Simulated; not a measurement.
**Convergence of Al3Ni5 with the occupation rule**

Theory: DFT PBE, scalar-relativistic, plane waves, PAW.

```
Al Ni
1.0
     3.27785   -3.70047    0.00000
     3.27785    3.70047    0.00000
     0.00000    0.00000    3.72527
Al Ni
3 5
Direct
  0.50000 0.50000 0.00000
  0.77874 0.22126 0.50000
  0.22126 0.77874 0.50000
  0.00000 0.00000 0.00000
  0.00000 0.50000 0.00000
  0.50000 0.00000 0.00000
  0.27589 0.27589 0.50000
  0.72411 0.72411 0.50000
```

- plane-wave cutoff: 420 eV
- Γ-centred k-mesh: 8×8×10
- spin treatment: unpolarised

The atoms stay fixed while the occupation rule is varied. ΔE is the energy extrapolated to zero smearing, less that of the reference run (8×8×10 Γ-centred mesh, Gaussian smearing 0.1 eV). The cell isn't necessarily relaxed at this level. Pressure is positive in compression.

```
      rule, width (eV)  ΔE (meV/atom)  ΔF, free energy (meV/atom) P (GPa) largest change of a force component (eV/Å)
          Gaussian 0.1           0.00                        0.00     6.87                                       0.000
         Gaussian 0.01           0.23                        1.53     6.85                                       0.004
         Gaussian 0.05           0.16                        1.08     6.86                                       0.003
          Gaussian 0.2          -0.32                       -3.67     6.94                                       0.006
          Gaussian 0.3          -0.59                       -9.36     7.03                                       0.013
          Gaussian 0.5           0.59                       -27.7     7.39                                       0.035
       Fermi–Dirac 0.1          -0.40                       -6.62     6.99                                       0.009
       Fermi–Dirac 0.3           8.39                       -74.5     8.51                                       0.083
Methfessel–Paxton 0.05           0.20                        1.50     6.85                                       0.004
 Methfessel–Paxton 0.2          -0.13                        1.08     6.86                                       0.000
              cold 0.1           0.05                        1.15     6.86                                       0.002
              cold 0.2          -0.36                        0.35     6.87                                       0.005
           tetrahedron          -0.43                        0.90     6.84                                       0.002
```

Time and hardware: 13 timed runs behind this (PBE single point; inputs of 8 atoms) took 34 to 48 s of wall time each (median 36 s), on 2 threads of Intel Xeon at 2.5 GHz (Skylake/Cascade Lake). Launch command: `dft run input.yaml --threads 2 --pin off --max-ram 5120MiB --backend cpu --events-out ev --progress --plain --runs-dir out`. The hosts were shared with other jobs. The program was a development build.
